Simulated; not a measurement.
## ScBi: competing structures

The calculation used DFT PBE, scalar-relativistic, plane waves, PAW. All cells share a 420 eV cutoff and Γ-centred k meshes spaced at most 0.3 Å⁻¹ (0.19 for metals, 2π included).

Temperature and zero-point effects are left out. Larger cells and other orderings weren't all tried, so the list isn't exhaustive. For metals, differences of a few meV/atom aren't resolved. Spin–orbit coupling is left out. No run is spin-polarised.

```
#           started from       space group  atoms  V (Å³/atom)  ΔE (meV/atom)  gap on mesh (eV)  rattle test
1          database cell   Fm-3m (No. 225)      2         27.4              0              0.00            -
2         a rattled cell     Cmmm (No. 65)      2         26.1            173              0.00            -
3       CuAu (L1_0) type  P4/mmm (No. 123)      2         25.7            254              0.00  falls lower
4  caesium chloride type   Pm-3m (No. 221)      2         25.8            259              0.00            -
```

The lowest structure: Space group Fm-3m (No. 225), cubic, a = 6.032 Å. Sc has 6 Bi at 3.02 Å; Bi has 6 Sc at 3.02 Å. Its energy against the elements is -0.68 eV/atom. The zero of energy is the lowest elemental structures computed at the same level; no fitted shifts are applied.

```
Sc Bi
1.0
     0.00000    3.01578    3.01578
     3.01578    0.00000    3.01578
     3.01578    3.01578    0.00000
Sc Bi
1 1
Cartesian
  3.0158 3.0158 3.0158
  0.0000 0.0000 0.0000
```

The second: Space group Cmmm (No. 65), orthorhombic, a = 4.447 Å, b = 5.797 Å, c = 4.044 Å. Around Sc lie 4 Bi at 3.01 Å; Bi has 4 Sc at 3.01 Å.

Q: Which structure would take over first under pressure, if all were incompressible?

A: Number 2, Cmmm (No. 65), has the least ΔE/ΔV: 173 meV/atom over 27.43 − 26.06 Å³/atom, about 20 GPa. This crude estimate ignores compression.

Cost: 12 of the runs behind this (inputs of 2 to 8 atoms) took 3 s to 2.9 min of wall time each (median 29 s), on 1 to 4 threads of various AMD EPYC, Arm Neoverse and Intel Xeon processors (where recorded). Launch command of the longest: `dft run input.yaml --threads 1 --pin off --max-ram 2560MiB --backend cpu --events-out ev --progress --plain --runs-dir out`. Some hosts were shared, and the program was a development build.
